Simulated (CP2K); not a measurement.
Runs of CP2K 2026.2 on Hf. Symmetry: Im-3m, No. 229, cubic system. Conventional cell: a = 3.610 Å, b = 3.610 Å, c = 3.610 Å, α = 90.00°, β = 90.00°, γ = 90.00°. Hf (site symmetry m-3m) has 8 Hf at 3.13 Å as nearest neighbours. This isn't the form of Hf at room conditions, which is hcp.

| level | potentials or basis | smearing | EPS_DEFAULT | NGRIDS | basis sets | potentials | points a segment of the path (NPOINTS) | gap on the mesh (eV) | pressure (GPa) |
| --- | --- | --- | --- | --- | --- | --- | --- | --- | --- |
| r2SCAN | POTENTIAL_UZH Hf GTH-SCAN-q12; TZVP-MOLOPT-SCAN-GTH basis | fermi-dirac 0.05 eV | 1.0E-10 | 4 | Hf TZVP-MOLOPT-SCAN-GTH-q12 | Hf GTH-SCAN-q12 of POTENTIAL_UZH | 6 | none | (a) |
| PBE | POTENTIAL_UZH Hf GTH-PBE-q12; TZVP-MOLOPT-PBE-GTH basis | fermi-dirac 0.05 eV | 1.0E-10 | 4 | Hf TZVP-MOLOPT-PBE-GTH-q12 | Hf GTH-PBE-q12 of POTENTIAL_UZH | 6 | none | -4.5 |
| PBE | POTENTIAL_UZH Hf GTH-PBE-q12; TZVP-MOLOPT-PBE-GTH basis | fermi-dirac 0.1 eV | 1.0E-9 | 4 | Hf TZVP-MOLOPT-PBE-GTH-q12 | Hf GTH-PBE-q12 of POTENTIAL_UZH | 6 | none | -4.2 |
| LDA | GTH_POTENTIALS Hf GTH-PADE-q12; TZVP-MOLOPT-PBE-GTH basis | fermi-dirac 0.05 eV | 1.0E-10 | 5 | Hf TZVP-MOLOPT-PBE-GTH-q12 | Hf GTH-PADE-q12 of GTH_POTENTIALS | 10 | none | -32.4 |
| PBEsol | POTENTIAL_UZH Hf GTH-PBE-q12; TZVP-MOLOPT-PBE-GTH basis | fermi-dirac 0.05 eV | 1.0E-10 | 4 | Hf TZVP-MOLOPT-PBE-GTH-q12 | Hf GTH-PBE-q12 of POTENTIAL_UZH | 10 | none | -7.9 |
| TB-mBJ | POTENTIAL_UZH Hf GTH-PBE-q12; TZVP-MOLOPT-PBE-GTH basis | fermi-dirac 0.05 eV | 1.0E-9 | 5 | Hf TZVP-MOLOPT-PBE-GTH-q12 | Hf GTH-PBE-q12 of POTENTIAL_UZH | 10 | none | - |

Alike in all rows: task band structure; no spin polarisation; cell as given; k mesh 10 × 10 × 10.

Task: Estimate the missing entries.

Result: (a) -8.1.

Caveats: spin-orbit coupling is left out, which moves the levels of the heavy elements; the basis of atomic orbitals isn't converged, which shifts pressures, moduli and gaps; the potentials were made for another functional, which shifts forces and pressure (some runs); the pressure on the cell as given is tens of GPa (some runs); this is a model potential without an energy functional, so only levels have meaning (some runs).

A k mesh can miss the band edges, and the runs leave out spin-orbit coupling on Hf.

A gap of «none» marks a metal or a gap under the smearing width.

Wall times: LDA band structure, 32 s; PBEsol band structure, 32 s; PBE band structure (2 runs), 30 to 35 s each; TB-mBJ band structure, 48 s; r2SCAN band structure, 63 s. They ran on 2 threads of AMD EPYC 9R14 (Zen 4). Launch command: `OMP_NUM_THREADS=2 cp2k.psmp -i hf_bands.inp -o hf_bands.out`. Each time covers all that its run computed. The hosts were shared, so the times are rough.
